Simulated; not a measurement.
# LaGe3Ir (I4mm): reference runs, part 2 of 2

The steps go on from the part before.

### Step 4. Single point, PBE, 18.78 Å³/atom (volume scaled by 0.94)

input.yaml

```yaml
crystal:
  lattice:
    - [-2.1782239894, 2.1782239894, 4.9486369002]
    - [2.1782239894, -2.1782239894, 4.9486369002]
    - [2.1782239894, 2.1782239894, -4.9486369002]
  atoms:
    - { symbol: Ir, position: [0.23877015, 0.23877015, 0.0] }
    - { symbol: La, position: [0.57852601, 0.57852601, 0.0] }
    - { symbol: Ge, position: [0.00048547, 0.00048547, 0.0] }
    - { symbol: Ge, position: [0.84262793, 0.34262793, 0.5] }
    - { symbol: Ge, position: [0.34262793, 0.84262793, 0.5] }
hamiltonian:
  xc: pbe
  pseudopotentials: { kind: paw }
kpoints:
  mp_grid: { grid: [8, 8, 8] }
scf:
  occupations: { method: fermi_dirac, width: 0.05 }
output:
  forces: true
  stress: true
  eigenvalues: true
  write_density: true
  write_potential: true
  elf: true
  volumetric_format: npy
```

Launch:

```console
> dft run input.yaml --threads 2 --pin off --max-ram 5120MiB --backend cpu --events-out ev --progress --plain --runs-dir out
```

It took 21 s on 2 threads of Arm Neoverse V1, shared host; peak memory 0.5 GiB.

It converged, with:

* Free energy: -31073.7265 eV
* Pressure: 10.9 GPa
* Largest force: 0.412 eV/Å
* Band gap on the k mesh: none (metal or under the smearing width)

### Step 5. Single point, PBE, 19.18 Å³/atom (volume scaled by 0.96)

input.yaml: that of step 4 with these lines changed.

```diff
@@ -2,5 +2,5 @@
   lattice:
-    - [-2.1782239894, 2.1782239894, 4.9486369002]
-    - [2.1782239894, -2.1782239894, 4.9486369002]
-    - [2.1782239894, 2.1782239894, -4.9486369002]
+    - [-2.1935641004, 2.1935641004, 4.983487604]
+    - [2.1935641004, -2.1935641004, 4.983487604]
+    - [2.1935641004, 2.1935641004, -4.983487604]
   atoms:
@@ -22,5 +22 @@
   eigenvalues: true
-  write_density: true
-  write_potential: true
-  elf: true
-  volumetric_format: npy
```

Launch:

```console
> dft run input.yaml --threads 2 --pin off --max-ram 5120MiB --backend cpu --events-out ev --progress --plain --runs-dir out
```

Run time: 15 s. Hardware: 2 threads of Arm Neoverse V1, shared host; peak memory 0.49 GiB.

It converged, with:

| Item | Value |
| --- | --- |
| Free energy | -31073.8414 eV |
| Pressure | 7.6 GPa |
| Largest force | 0.285 eV/Å |
| Band gap on the k mesh | none (metal or under the smearing width) |

### Step 6. Single point, PBE, 19.58 Å³/atom (volume scaled by 0.98)

input.yaml: that of step 5 with these lines changed.

```diff
@@ -2,5 +2,5 @@
   lattice:
-    - [-2.1935641004, 2.1935641004, 4.983487604]
-    - [2.1935641004, -2.1935641004, 4.983487604]
-    - [2.1935641004, 2.1935641004, -4.983487604]
+    - [-2.2086926067, 2.2086926067, 5.0178575702]
+    - [2.2086926067, -2.2086926067, 5.0178575702]
+    - [2.2086926067, 2.2086926067, -5.0178575702]
   atoms:
```

Potentials or basis: built-in PAW.

Launch:

```console
> dft run input.yaml --threads 2 --pin off --max-ram 5120MiB --backend cpu --events-out ev --progress --plain --runs-dir out
```

Wall time 16 s (2 threads of Arm Neoverse V1, shared host); peak memory 0.49 GiB.

It converged, with:

* Free energy: -31073.9184 eV
* Pressure: 4.8 GPa
* Largest force: 0.169 eV/Å
* Band gap on the k mesh: none (metal or under the smearing width)

### Step 7. Single point, PBE, 19.98 Å³/atom

input.yaml: that of step 6 with these lines changed.

```diff
@@ -2,5 +2,5 @@
   lattice:
-    - [-2.2086926067, 2.2086926067, 5.0178575702]
-    - [2.2086926067, -2.2086926067, 5.0178575702]
-    - [2.2086926067, 2.2086926067, -5.0178575702]
+    - [-2.2236166581, 2.2236166581, 5.0517630417]
+    - [2.2236166581, -2.2236166581, 5.0517630417]
+    - [2.2236166581, 2.2236166581, -5.0517630417]
   atoms:
```

Launch:

```console
> dft run input.yaml --threads 2 --pin off --max-ram 5120MiB --backend cpu --events-out ev --progress --plain --runs-dir out
```

Run time: 16 s. Hardware: 2 threads of Arm Neoverse V1, shared host; peak memory 0.5 GiB.

It converged, with:

```
Free energy            : -31073.9614 eV
Pressure               : 2.2 GPa
Largest force          : 0.102 eV/Å
Band gap on the k mesh : none (metal or under the smearing width)
```

### Step 8. Single point, PBE, 20.38 Å³/atom (volume scaled by 1.02)

input.yaml: that of step 7 with these lines changed.

```diff
@@ -2,5 +2,5 @@
   lattice:
-    - [-2.2236166581, 2.2236166581, 5.0517630417]
-    - [2.2236166581, -2.2236166581, 5.0517630417]
-    - [2.2236166581, 2.2236166581, -5.0517630417]
+    - [-2.2383430254, 2.2383430254, 5.0852194011]
+    - [2.2383430254, -2.2383430254, 5.0852194011]
+    - [2.2383430254, 2.2383430254, -5.0852194011]
   atoms:
```

Launch:

```console
> dft run input.yaml --threads 2 --pin off --max-ram 5120MiB --backend cpu --events-out ev --progress --plain --runs-dir out
```

Wall time 17 s (2 threads of Arm Neoverse V1, shared host); peak memory 0.52 GiB.

Results (log left out):

```
Free energy            : -31073.9741 eV
Pressure               : -0.1 GPa
Largest force          : 0.042 eV/Å
Band gap on the k mesh : none (metal or under the smearing width)
```

### Step 9. Single point, PBE, 20.78 Å³/atom (volume scaled by 1.04)

input.yaml: that of step 8 with these lines changed.

```diff
@@ -2,5 +2,5 @@
   lattice:
-    - [-2.2383430254, 2.2383430254, 5.0852194011]
-    - [2.2383430254, -2.2383430254, 5.0852194011]
-    - [2.2383430254, 2.2383430254, -5.0852194011]
+    - [-2.2528781276, 2.2528781276, 5.1182412316]
+    - [2.2528781276, -2.2528781276, 5.1182412316]
+    - [2.2528781276, 2.2528781276, -5.1182412316]
   atoms:
```

Potentials or basis: built-in PAW.

Launch:

```console
> dft run input.yaml --threads 2 --pin off --max-ram 5120MiB --backend cpu --events-out ev --progress --plain --runs-dir out
```

Wall time 15 s (2 threads of Arm Neoverse V1, shared host); peak memory 0.52 GiB.

The run converged. Its results:

```
Free energy            : -31073.9598 eV
Pressure               : -2.2 GPa
Largest force          : 0.126 eV/Å
Band gap on the k mesh : none (metal or under the smearing width)
```

### Step 10. Single point, PBE, 21.18 Å³/atom (volume scaled by 1.06)

input.yaml: that of step 9 with these lines changed.

```diff
@@ -2,5 +2,5 @@
   lattice:
-    - [-2.2528781276, 2.2528781276, 5.1182412316]
-    - [2.2528781276, -2.2528781276, 5.1182412316]
-    - [2.2528781276, 2.2528781276, -5.1182412316]
+    - [-2.2672280568, 2.2672280568, 5.1508423732]
+    - [2.2672280568, -2.2672280568, 5.1508423732]
+    - [2.2672280568, 2.2672280568, -5.1508423732]
   atoms:
@@ -22 +22,5 @@
   eigenvalues: true
+  write_density: true
+  write_potential: true
+  elf: true
+  volumetric_format: npy
```

Launch:

```console
> dft run input.yaml --threads 2 --pin off --max-ram 5120MiB --backend cpu --events-out ev --progress --plain --runs-dir out
```

Run time: 20 s. Hardware: 2 threads of Arm Neoverse V1, shared host; peak memory 0.54 GiB.

Results (log left out):

```
Free energy            : -31073.9213 eV
Pressure               : -4.0 GPa
Largest force          : 0.209 eV/Å
Band gap on the k mesh : none (metal or under the smearing width)
```

### Step 11. Equation of state, PBE

Potentials or basis: built-in PAW.

This step only gathers the single runs of the series.

Results:

```
Equilibrium volume                        : 20.36 Å³/atom
Bulk modulus at fixed shape and positions : 111 GPa
Pressure derivative of the bulk modulus   : 4.7
```

Energy against volume, from the lowest point:
```csv
volume (Å³/atom),energy (meV/atom)
18.784,49.52
19.183,26.54
19.583,11.15
19.983,2.55
20.382,0.00
20.782,2.87
21.182,10.57
```

Caveat: the cell was scaled at fixed shape and fractional positions, which overstates the stiffness of a crystal with free parameters, most of all of layers and chains.

### Step 12. Overview

| task | cell | gap on the mesh (eV) | pressure (GPa) | largest force (eV/Å) |
| --- | --- | --- | --- | --- |
| single point | as given | none | 2.2 | 0.10 |
| single point | atoms moved at random, drawn with an rms of 0.05 Å | none | 2.8 | 0.87 |
| equation of state | as given | - | - | - |

Alike in all rows: level PBE; potentials or basis built-in PAW; no spin polarisation; k mesh 8 × 8 × 8; cutoff (eV) 420; smearing fermi-dirac 0.05 eV.

Caveats: the cell was scaled at fixed shape and fractional positions, which overstates the stiffness of a crystal with free parameters, most of all of layers and chains (some runs).

Absolute energies hang on the potentials; compare differences alone.
